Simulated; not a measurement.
## Point defect: Zr on a Si site in Si

These are results of DFT PBE, scalar-relativistic, plane waves, PAW, not measurements. (420 eV cutoff, 2×2×2 k-mesh, shifted by half a step, Gaussian smearing of 0.02 eV, collinear spin in charge +1, -1 alone)

Host crystal, relaxed:

```
Si
1.0
     3.85128    0.00000    0.00000
    -1.92564    3.33531    0.00000
     0.00000    0.00000    6.36502
Si
4
Direct
  0.33333 0.66667 0.06293
  0.66667 0.33333 0.56293
  0.33333 0.66667 0.43707
  0.66667 0.33333 0.93707
```

Supercell of 36 atoms, rows in host cell vectors: -1 1 -1; 2 1 -1; -1 -2 -1. Atoms relax at the host's cell from a start displaced at random by 0.05 Å near the defect, so other minima may exist. The cell is small, so energies carry finite-size errors of tenths of an eV. The host's Kohn–Sham gap is 0.45 eV. Atoms are taken from and returned to the elements' standard states. Charged cells are corrected for image charges with the computed static dielectric tensor (mean 13.0) and aligned with the host's potential at far atoms (alignment terms reach 0.29 eV; the program doubts the alignment in some charges, where it is up to 0.29 eV). No band-filling term is added, and the Fermi level counts from the host's valence band top.

Defect: Zr on a Si site set at (0.333, 0.667, 0.063) of the host cell. In charge +1 some atom moved by up to 1.1 Å, so the relaxed defect can differ in kind from the start. Before relaxation its nearest neighbours are 3 Si at 2.36 Å, 1 Si at 2.38 Å.

```tsv
charge	E_f at the valence band top (eV)	over the neutral state (eV)	moment (μB)	largest move (Å)	atoms near the site
+1	2.16	-0.13	0.50	1.07	1 Si at 2.58 Å, 2 Si at 2.59 Å, 1 Si at 2.84 Å, 1 Si at 2.97 Å
0	2.28	0.00	0.00	0.24	1 Si at 2.59 Å, 3 Si at 2.60 Å
-1	2.92	0.63	1.00	0.28	3 Si at 2.58 Å, 1 Si at 2.60 Å
```

Among the charges computed the stable one is +1 at the valence band top, changing to 0 at 0.13 eV. In charge -1 the extra carrier would gain by moving to a band edge of the host, so it isn't bound in the gap. In charge +1, -1 the cell has partly filled bands: a level of the defect may be part filled, the carrier may sit in the host's bands, or levels may cross between the k points, so transitions that involve it are doubtful. Fractional moments come from partly filled bands of the small cell.

Timing: 6 of the runs behind this (inputs of 2 to 36 atoms) took 1.4 s to 8.3 min of wall time each (median 48 s), on 1 to 4 threads of AMD EPYC 7R43 (Zen 3) or Arm Neoverse V1 (where recorded). For example: PBE single point, 6.1 s on 4 threads; PBE relaxation (3 runs), 84 s to 8.3 min each on 4 threads. Launch command of the longest: `dft run input.yaml --threads 4 --pin off --max-ram 10240MiB --backend cpu --events-out ev --progress --plain --runs-dir out`. Each time covers all that its run computed. Some machines were shared with other jobs. The program was a development build.
